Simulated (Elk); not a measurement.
# AlN (P6_3mc) in Elk: a series of runs, part 2 of 2

Elk 11.2.3 (patched build). Earlier steps stand in the parts before.

### 3 Band structure, TB-mBJ

Input file elk.in:

```
tasks
  0
  21

xctype
  100 208 12

rgkmax
  8.0

gmaxvr
  14.0

lmaxapw
  10

lmaxo
  10

nrmtscf
  1.5

nempty
  8

epsengy
  1e-05

maxscl
  120

stype
  3

swidth
  0.001837466

mixtype
  1

beta0
  0.15

metagga
  .true.

plot1d
  8 80
  0.0 0.0 0.0
  0.5 0.0 0.0
  0.3333333333 0.3333333333 0.0
  0.0 0.0 0.0
  0.0 0.0 0.5
  0.5 0.0 0.5
  0.3333333333 0.3333333333 0.5
  0.0 0.0 0.5

sppath
  './'

avec
  5.88271742596 0.00000000000 0.00000000000
  -2.94135871298 5.09458273420 0.00000000000
  0.00000000000 0.00000000000 9.41272582676

atoms
  2
  'Al.in'
  2
  0.6666666667 0.3333333333 0.5000000000   0.000 0.000 0.000
  0.3333333333 0.6666666667 0.0000000000   0.000 0.000 0.000
  'N.in'
  2
  0.6666666667 0.3333333333 0.8800000000   0.000 0.000 0.000
  0.3333333333 0.6666666667 0.3800000000   0.000 0.000 0.000

ngridk
  10 10 6
```

Input file Al.in:

```
 'Al'                                       : spsymb
 'aluminium'                                : spname
  -13.0000                                  : spzn
   49184.33496                              : spmass
  0.554700E-06    1.8300    55.3437    400    : rminsp, rmt, rmaxsp, nrmt
   6                                        : nstsp
   1   0   1   2.00000  T                   : nsp, lsp, ksp, occsp, spcore
   2   0   1   2.00000  T
   2   1   1   2.00000  F
   2   1   2   4.00000  F
   3   0   1   2.00000  F
   3   1   1   1.00000  F
   1                                        : apword
    0.1500   0  F                           : apwe0, apwdm, apwve
   0                                        : nlx
  4    : nlorb
   0   2                                    : lorbl, lorbord
    0.1500   0  F                           : lorbe0, lorbdm, lorbve
    0.1500   1  F
   1   2                                    : lorbl, lorbord
    0.1500   0  F                           : lorbe0, lorbdm, lorbve
    0.1500   1  F
   1   2                                    : lorbl, lorbord
    0.1500   0  F                           : lorbe0, lorbdm, lorbve
   -2.5562   0  T
   2   2
    0.3000   0  F
    0.3000   1  F
```

Input file N.in:

```
 'N'                                        : spsymb
 'nitrogen'                                 : spname
  -7.00000                                  : spzn
   25532.65216                              : spmass
  0.755929E-06    1.5000    34.9411    300    : rminsp, rmt, rmaxsp, nrmt
   4                                        : nstsp
   1   0   1   2.00000  T                   : nsp, lsp, ksp, occsp, spcore
   2   0   1   2.00000  F
   2   1   1   1.00000  F
   2   1   2   2.00000  F
   1                                        : apword
    0.1500   0  F                           : apwe0, apwdm, apwve
   0                                        : nlx
   3                                        : nlorb
   0   2                                    : lorbl, lorbord
    0.1500   0  F                           : lorbe0, lorbdm, lorbve
    0.1500   1  F
   1   2                                    : lorbl, lorbord
    0.1500   0  F                           : lorbe0, lorbdm, lorbve
    0.1500   1  F
   0   2                                    : lorbl, lorbord
    0.1500   0  F                           : lorbe0, lorbdm, lorbve
   -0.6770   0  T
```

Potentials or basis: APW+lo.

Run with:

```
$ OMP_NUM_THREADS=8 elk
```

INFO.OUT:

```text
┌─────────────────────────┐
│ Elk code version 11.2.3 │
└─────────────────────────┘

All units are atomic (Hartree, Bohr, etc.)

┌─────────────────────────────────────────────────┐
│ Ground-state run starting from atomic densities │
└─────────────────────────────────────────────────┘

Lattice vectors :
   5.882717426       0.000000000       0.000000000
  -2.941358713       5.094582734       0.000000000
   0.000000000       0.000000000       9.412725827

Reciprocal lattice vectors :
   1.068075322      0.6166535745      -0.000000000
   0.000000000       1.233307149       0.000000000
   0.000000000      -0.000000000      0.6675202723

Unit cell volume      :    282.0993048
Brillouin zone volume :   0.8793010447

Muffin-tin inner radius fraction :   0.1000000000E-01

Nuclei treated as point charges

Species : 1 (Al)
 parameters loaded from : Al.in
 name : aluminium
 nuclear charge    :   -13.00000000
 electronic charge :    13.00000000
 atomic mass :    49184.33496
 muffin-tin radius :    1.830000000
 number of radial points in muffin-tin :   1197
 inner part over the whole radius :   0.9973050935E-02
 number on inner part of muffin-tin    :    780
 approximate nuclear radius :   0.5839653600E-04
 number of mesh points to nuclear radius :    260
 atomic positions (lattice), magnetic fields (Cartesian) :
  1 :   0.00000000  0.00000000  0.00000000    0.00000000  0.00000000  0.00000000
  2 :   0.66666667  0.33333333  0.50000000    0.00000000  0.00000000  0.00000000

Species : 2 (N)
 parameters loaded from : N.in
 name : nitrogen
 nuclear charge    :   -7.000000000
 electronic charge :    7.000000000
 atomic mass :    25532.65216
 muffin-tin radius :    1.500000000
 number of radial points in muffin-tin :    897
 inner part over the whole radius :   0.9998243229E-02
 number on inner part of muffin-tin    :    580
 approximate nuclear radius :   0.4939692610E-04
 number of mesh points to nuclear radius :    187
 atomic positions (lattice), magnetic fields (Cartesian) :
  1 :   0.00000000  0.00000000  0.38000000    0.00000000  0.00000000  0.00000000
  2 :   0.66666667  0.33333333  0.88000000    0.00000000  0.00000000  0.00000000

Total number of atoms per unit cell :    4
Total muffin-tin volume :    79.61622651
 ratio of muffin-tin to unit cell volume :   0.2822276594
[... 130 lines left out ...]
 correlation                 :      0.0000000000000
 electron entropic           :    -0.39299207365676E-11
 total energy                :     -560.19325842023
[... 12 lines left out ...]
 interstitial                :    6.065219186
 muffin-tins (core leakage)
  species : 1 (Al)
   atom 1                    :    10.79022767     (  0.1969859474E-02)
   atom 2                    :    10.79022767     (  0.1969859474E-02)
  species : 2 (N)
   atom 1                    :    6.177162733     (  0.3083560169E-05)
   atom 2                    :    6.177162733     (  0.3083560169E-05)
 total in muffin-tins        :    33.93478081
 total calculated charge     :    39.99606486
 total charge                :    40.00000000
 error                       :   0.3935140765E-02

Tran-Blaha '09 constant c :    1.319700095

RMS change in Kohn-Sham potential (target) :    24.15792047     (   1000000.000    )
Absolute change in total energy (target)   :    1.103468398     (  0.1000000000E-05)

[... 17 loops left out; their totals and residuals stand in TOTENERGY.OUT and RMSDVS.OUT ...]

┌──────────────────┐
│ Loop number : 20 │
└──────────────────┘

Energies :
 Fermi                       :     0.26367058576384
 sum of occupied eigenvalues :     -315.51475035810
 electron kinetic            :      600.34892555276
 core electron kinetic       :      456.26682480383
 Coulomb                     :     -1144.0562872257
 Coulomb potential           :     -845.07830266598
 nuclear-nuclear             :     -138.41854490146
 electron-nuclear            :     -1169.6974796580
 Madelung                    :     -721.51713589267
 xc potential                :     -70.785373244876
 exchange                    :      0.0000000000000
 correlation                 :      0.0000000000000
 electron entropic           :    -0.38502685245762E-11
 total energy                :     -543.70736167290
[... 12 lines left out ...]
 interstitial                :    6.996478255
 muffin-tins (core leakage)
  species : 1 (Al)
   atom 1                    :    10.67201566     (  0.2562314347E-02)
   atom 2                    :    10.67201566     (  0.2562314347E-02)
  species : 2 (N)
   atom 1                    :    5.829745211     (  0.3808693060E-05)
   atom 2                    :    5.829745211     (  0.3808693060E-05)
 total in muffin-tins        :    33.00352175
 total calculated charge     :    39.99487737
 total charge                :    40.00000000
 error                       :   0.5122629079E-02

Tran-Blaha '09 constant c :    1.297756602

RMS change in Kohn-Sham potential (target) :   0.1688349254E-02 (   1000000.000    )
Absolute change in total energy (target)   :   0.3992829534E-06 (  0.1000000000E-05)

Convergence targets achieved

┌──────────────────┐
│ Loop number : 21 │
└──────────────────┘

Energies :
 Fermi                       :     0.26367058444042
 sum of occupied eigenvalues :     -315.51475010234
 electron kinetic            :      600.34892542162
 core electron kinetic       :      456.26682469558
 Coulomb                     :     -1144.0562868364
 Coulomb potential           :     -845.07830239031
 nuclear-nuclear             :     -138.41854490146
 electron-nuclear            :     -1169.6974791543
 Madelung                    :     -721.51713564129
 xc potential                :     -70.785373133641
 exchange                    :      0.0000000000000
 correlation                 :      0.0000000000000
 electron entropic           :    -0.38502686499923E-11
 total energy                :     -543.70736141483
[... 12 lines left out ...]
 interstitial                :    6.996478244
 muffin-tins (core leakage)
  species : 1 (Al)
   atom 1                    :    10.67201566     (  0.2562314368E-02)
   atom 2                    :    10.67201566     (  0.2562314368E-02)
  species : 2 (N)
   atom 1                    :    5.829745218     (  0.3808694220E-05)
   atom 2                    :    5.829745218     (  0.3808694220E-05)
 total in muffin-tins        :    33.00352176
 total calculated charge     :    39.99487737
 total charge                :    40.00000000
 error                       :   0.5122629124E-02

Tran-Blaha '09 constant c :    1.297756604

┌──────────────────────────────┐
│ Self-consistent loop stopped │
└──────────────────────────────┘

Warning : core states of species 1 leak from the muffin-tin :   0.2562314368E-02

Wrote STATE.OUT
```

stdout:

```text
┌─────────────────────────────────┐
│ Elk code version 11.2.3 started │
└─────────────────────────────────┘

Info(readinput): parameters set by metagga option
 lmaxi : 2
 gmaxvr :    16.00000000
 nrmtscf :    3.000000000
 msmgmt : 4
 epspot :    1000000.000
 epsengy :   0.1000000000E-05
 rminall :   0.1000000000E-04

┌──────────────────┐
│ Current task : 0 │
└──────────────────┘

Info(findsymcrys): atomic basis shift (lattice) :
  0.3333333333      0.6666666667      0.5000000000
See GEOMETRY.OUT for new atomic positions

┌───────────────────┐
│ Current task : 21 │
└───────────────────┘

Info(bandstr):
 Band structure plot written to BAND_Sss_Aaaaa.OUT
 for all species and atoms

 Columns in the file are :
  distance, eigenvalue, total atomic character, l character (l = 0...3)

 Fermi energy is at zero in plot

 Vertex location lines written to BANDLINES.OUT

┌──────────────────┐
│ Elk code stopped │
└──────────────────┘
```

BANDLINES.OUT:

```text
0.000000000      -4.386711946
   0.000000000       3.738528828

  0.6166535745      -4.386711946
  0.6166535745       3.738528828

  0.9726786817      -4.386711946
  0.9726786817       3.738528828

   1.684728896      -4.386711946
   1.684728896       3.738528828

   2.018489032      -4.386711946
   2.018489032       3.738528828

   2.635142607      -4.386711946
   2.635142607       3.738528828

   2.991167714      -4.386711946
   2.991167714       3.738528828

   3.703217928      -4.386711946
   3.703217928       3.738528828
```

Run time: 2 min. Hardware: 8 threads of AMD EPYC 9R45 (Zen 5), shared host; peak memory 0.68 GiB.

What came out:

| Quantity | Value |
| --- | --- |
| Band gap on the k mesh | 5.55 eV, direct |
| Band gap along the path | 5.55 eV, direct |

Levels at the corners of the path, in eV from the valence-band top:
```tsv
point	band 10	band 11	band 12	band 13	band 14	band 15	band 16	band 17	band 18	band 19
Γ	-0.80	-0.80	-0.18	-0.18	0.00	5.55	8.15	12.28	12.60	12.60
M	-3.79	-3.04	-1.92	-1.53	-0.63	7.26	7.34	9.60	11.76	12.25
K	-3.39	-3.39	-2.24	-2.15	-2.15	6.67	9.74	11.05	11.05	13.16
Γ	-0.80	-0.80	-0.18	-0.18	0.00	5.55	8.15	12.28	12.60	12.60
A	-3.02	-0.50	-0.50	-0.50	-0.50	7.79	7.79	11.98	11.98	12.89
L	-5.07	-1.33	-1.33	-1.24	-1.24	6.81	6.81	10.71	10.71	13.55
H	-4.37	-3.44	-3.44	-0.73	-0.73	8.89	8.89	9.27	9.27	13.68
A	-3.02	-0.50	-0.50	-0.50	-0.50	7.79	7.79	11.98	11.98	12.89
```

Caveat: this is a model potential without an energy functional, so only levels have meaning; some core charge leaks from the spheres.

### 4 Comparison with measurements

Step 2. Measured gap of AlN: 6.0343 eV (an exciton energy, a little under the gap; 0 K; quoted in “Structural and optical properties of self-assembled AlN nanowires grown on SiO2/Si substrates by molecular beam epitaxy”, 2024, arxiv:2402.00216). This calculation gives 4.14 eV (-1.89 eV). 2 values of this kind are on record (6.034 to 6.0343 eV); this one was drawn at random. The value is that of PBEsol, without temperature or zero-point motion. Semilocal functionals fall short of measured gaps as a rule.

Step 3. Measured gap of AlN: 6.034 eV (an exciton energy, a little under the gap; 10 K; quoted in “Self-assembly of well-separated AlN nanowires directly on sputtered metallic TiN films”, 2019, arxiv:1910.07391). This calculation gives 5.55 eV (-0.48 eV). 2 values of this kind are on record (6.034 to 6.0343 eV); this one was drawn at random. The value is that of TB-mBJ, without temperature or zero-point motion.
